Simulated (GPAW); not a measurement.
Crystal: TePtSe.

```xyz
3
Lattice="3.9077 0.0000 0.0000 -1.9538 3.3841 0.0000 0.0000 0.0000 5.3424" Properties=species:S:1:pos:R:3 pbc="T T T"
Pt    0.0000    2.2561    5.3023
Te    0.0000    0.0000    1.3496
Se    1.9538    1.1280    4.0330
```

The cell comes from a database or a generator and needn't be the stable form of this composition.

| Property | Result |
| --- | --- |
| Program | GPAW 26.7.0 |
| Task | relaxation of cell and atoms |
| Functional | PBEsol |
| Dispersion | D3 |
| Potentials or basis | PAW data sets generated in the run's folder for this functional |
| Cutoff | 600 eV |
| Basis | pw |
| k mesh | 6 × 6 × 4 |
| Occupations | fermi-dirac, width 0.05 eV |
| Spin | no spin polarisation |

At the start: pressure -5.0 GPa; volume 23.55 Å³/atom.

Task: How do energy, volume and symmetry change on relaxing?

Result: Over 14 steps the energy falls by 67.8 meV/atom and the volume is 20.85 Å³/atom (-11.5 %); space group P3m1 (No. 156, to 0.05 Å).

Step by step:
| step | energy change (eV) | largest force (eV/Å) | pressure (GPa) | volume (Å³) |
| --- | --- | --- | --- | --- |
| 1 | 0.0000 | 0.0289 | -5.02 | 70.65 |
| 2 | -0.0213 | 0.1471 | -4.02 | 69.91 |
| 3 | -0.0691 | 0.6496 | 0.60 | 66.67 |
| 4 | -0.0818 | 0.6243 | 0.90 | 66.15 |
| 5 | -0.1365 | 0.4447 | 4.08 | 60.46 |
| 6 | -0.1678 | 0.2127 | 0.34 | 63.34 |
| 7 | -0.1742 | 0.2061 | 0.23 | 63.02 |
| 8 | -0.1845 | 0.2956 | 0.02 | 62.51 |
| 9 | -0.1910 | 0.2584 | -0.15 | 62.47 |
| 10 | -0.1980 | 0.2449 | -0.22 | 62.58 |
| 11 | -0.2003 | 0.2289 | -0.05 | 62.60 |
| 12 | -0.2023 | 0.1673 | 0.15 | 62.58 |
| 13 | -0.2032 | 0.0717 | 0.17 | 62.56 |
| 14 | -0.2033 | 0.0188 | 0.06 | 62.55 |

Final structure:
```cif
data_structure
_symmetry_space_group_name_H-M 'P 1'
_symmetry_Int_Tables_number 1
_cell_length_a 3.8875
_cell_length_b 3.8875
_cell_length_c 4.7793
_cell_angle_alpha 90.000
_cell_angle_beta 90.000
_cell_angle_gamma 120.000
_cell_volume 62.55
loop_
_atom_site_label
_atom_site_type_symbol
_atom_site_fract_x
_atom_site_fract_y
_atom_site_fract_z
_atom_site_occupancy
Pt1 Pt 0.33333 0.66667 0.99132 1
Te1 Te 0.00000 0.00000 0.27685 1
Se1 Se 0.66667 0.33333 0.73182 1
```

Caveat: the real-space grid changes only in steps as the cell moves; pairwise dispersion overbinds metals, which lowers pressure and volume.

The PBEsol+D3 cell relaxation behind this (3 atoms in its input) took 7.4 min of wall time on one thread of Arm Neoverse V1. The host was shared with other jobs.
